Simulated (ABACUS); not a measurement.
# TiAs (P6_3/mmc) in ABACUS: equation of state, part 2 of 2

ABACUS 3.10.1. The steps go on from the part before.

### Step 8. Equation of state, PBEsol, 18.72 Å³/atom (volume scaled by 1.06)

File INPUT:

```
INPUT_PARAMETERS
suffix              TiAs
calculation         scf
basis_type          pw
pseudo_dir          ./
symmetry            1
dft_functional      pbesol
ecutwfc             84
pseudo_rcut         7
nspin               1
nbands              33
ks_solver           dav
smearing_method     fd
smearing_sigma      0.00367493
scf_thr             1e-08
scf_nmax            100
mixing_type         broyden
mixing_beta         0.7
cal_force           1
cal_stress          1
kpar                4
```

File STRU:

```
ATOMIC_SPECIES
As 74.9216 As.upf
Ti 47.8670 Ti.upf

LATTICE_CONSTANT
1.8897261246

LATTICE_VECTORS
3.7523663662 0.0000000000 0.0000000000
-1.8761831831 3.2496445974 0.0000000000
0.0000000000 0.0000000000 6.1418081520

ATOMIC_POSITIONS
Direct

As
0.0
2
0.3333333333 0.6666666667 0.2500000000 1 1 1
0.6666666667 0.3333333333 0.7500000000 1 1 1

Ti
0.0
2
0.0000000000 0.0000000000 0.0000000000 1 1 1
0.0000000000 0.0000000000 0.5000000000 1 1 1
```

File KPT:

```
K_POINTS
0
Gamma
8 8 5 0 0 0
```

Potentials or basis: PseudoDojo NC SR 0.4.1 PBEsol standard, plane waves.

Command:

```
OMP_NUM_THREADS=1 mpirun -np 4 abacus > log
```

running log:

```text
ABACUS v3.10.1

               Atomic-orbital Based Ab-initio Computation at UStc

 ------------------------------------------------------------------------------------

 READING GENERAL INFORMATION
                           global_out_dir = OUT.TiAs/
                           global_in_card = INPUT
                               pseudo_dir = ./
                              orbital_dir =
                                    DSIZE = 4
                                    GSIZE = 1

 READING UNITCELL INFORMATION
                                    ntype = 2
                  lattice constant (Bohr) = 1.88973
              lattice constant (Angstrom) = 1

 READING ATOM TYPE 1
                               atom label = As
                      L=0, number of zeta = 1
                      L=1, number of zeta = 1
                      L=2, number of zeta = 1
             number of atom for this type = 2

 READING ATOM TYPE 2
                               atom label = Ti
                      L=0, number of zeta = 1
                      L=1, number of zeta = 1
                      L=2, number of zeta = 1
             number of atom for this type = 2

                        TOTAL ATOM NUMBER = 4
DIRECT COORDINATES
    atom                   x                   y                   z     mag                  vx                  vy                  vz
taud_As1            0.3333333333        0.6666666667        0.2500000000  0.0000        0.0000000000        0.0000000000        0.0000000000
taud_As2            0.6666666667        0.3333333333        0.7500000000  0.0000        0.0000000000        0.0000000000        0.0000000000
taud_Ti1            0.0000000000        0.0000000000        0.0000000000  0.0000        0.0000000000        0.0000000000        0.0000000000
taud_Ti2            0.0000000000        0.0000000000        0.5000000000  0.0000        0.0000000000        0.0000000000        0.0000000000

                          Volume (Bohr^3) = 505.398
                             Volume (A^3) = 74.8922

 Lattice vectors: (Cartesian coordinate: in unit of a_0)
             +3.75237                  +0                  +0
             -1.87618            +3.24964                  +0
                   +0                  +0            +6.14181
 Reciprocal vectors: (Cartesian coordinate: in unit of 2 pi/a_0)
            +0.266498           +0.153863                  -0
[... 244 lines left out ...]
 Notice: Threshold on eigenvalues was too large.
 hsover_error=0.54 > DRHO=0.214432
 Origin diag ethr = 0.01
 New diag ethr = 0.000397097

 Density error is 0.206479836827
                          Error Threshold = 0.000397096575655
----------------------------------------------------------
     Energy           Rydberg                 eV
----------------------------------------------------------
 E_KohnSham     -661.1186333872      -8994.9804680383
 E_Harris       -664.3377272943      -9038.7784875724
 E_Fermi        0.9538937165         12.9783898308
----------------------------------------------------------
[... 75 lines left out ...]
 Density error is 6.2107427001e-09
                          Error Threshold = 4.66894159274e-10
----------------------------------------------------------
     Energy           Rydberg                 eV
----------------------------------------------------------
 E_KohnSham     -661.2050171005      -8996.1557787548
 E_KS(sigma->0) -661.2036563355      -8996.1372645961
 E_Harris       -661.2052238625      -8996.1585918961
 E_band         -55.1190299103       -749.9328750132
 E_one_elec     -285.3996613192      -3883.0616012115
 E_Hartree      166.5001489165       2265.3507431133
 E_xc           -128.6652609440      -1750.5806834953
 E_Ewald        -413.6375222237      -5627.8272088440
 E_entropy(-TS) -0.0027215302        -0.0370283174
 E_descf        0.0000000000         0.0000000000
 E_exx          0.0000000000         0.0000000000
 E_Fermi        0.9154782870         12.4557210985
----------------------------------------------------------

 charge density convergence is achieved
 final etot is -8996.1557788 eV
 EFERMI = 12.455721099 eV

 STATE ENERGY(eV) AND OCCUPATIONS    NSPIN == 1
 1/8 kpoint (Cartesian) = 0.0000 0.0000 0.0000 (6603 pws)
       1       -44.7983     0.00625000
       2       -44.7763     0.00625000
       3       -22.9669     0.00625000
       4       -22.9669     0.00625000
       5       -22.9615     0.00625000
       6       -22.9615     0.00625000
[... 200 lines left out ...]
      32        13.8317    4.18924e-14
      33        15.1509    1.45796e-25

[... levels at 2 further k points ...]

------------------------------------------------------------------------------------------
 TOTAL-FORCE (eV/Angstrom)
------------------------------------------------------------------------------------------
                       As1         0.0000000000         0.0000000000         0.0000000000
                       As2         0.0000000000         0.0000000000         0.0000000000
                       Ti1         0.0000000000         0.0000000000         0.0000000000
                       Ti2         0.0000000000         0.0000000000         0.0000000000
------------------------------------------------------------------------------------------

----------------------------------------------------------------
 TOTAL-STRESS (KBAR)
----------------------------------------------------------------
       -95.1569117554         0.0000000000         0.0000000000
        -0.0000000000       -95.1569117575         0.0000000000
         0.0000000000         0.0000000000       -91.3313994916
----------------------------------------------------------------
 TOTAL-PRESSURE: -93.881741 KBAR

 --------------------------------------------
 !FINAL_ETOT_IS -8996.1557787548299530 eV
 --------------------------------------------
```

Results:

```yaml
Free_energy: -8996.1558 eV
Pressure: -9.4 GPa
Band_gap_on_the_k_mesh: none (metal or under the smearing width)
```

Caveat: there are fewer bands than atomic start orbitals, so a level may be missed at k points of high symmetry.

### Step 9. Equation of state, PBEsol

Potentials or basis: PseudoDojo NC SR 0.4.1 PBEsol standard, plane waves.

This step only gathers the single runs of the series.

Results:

| Property | Result |
| --- | --- |
| Equilibrium volume | 17.16 Å³/atom |
| Bulk modulus at fixed shape and positions | 130 GPa |
| Pressure derivative of the bulk modulus | 4.3 |

Energy against volume, from the lowest point:
| volume (Å³/atom) | energy (meV/atom) |
| --- | --- |
| 16.603 | 7.33 |
| 16.957 | 0.53 |
| 17.310 | 0.00 |
| 17.663 | 5.10 |
| 18.017 | 15.25 |
| 18.370 | 29.92 |
| 18.723 | 48.66 |

Caveat: the cell was scaled at fixed shape and fractional positions, which overstates the stiffness of a crystal with free parameters, most of all of layers and chains.
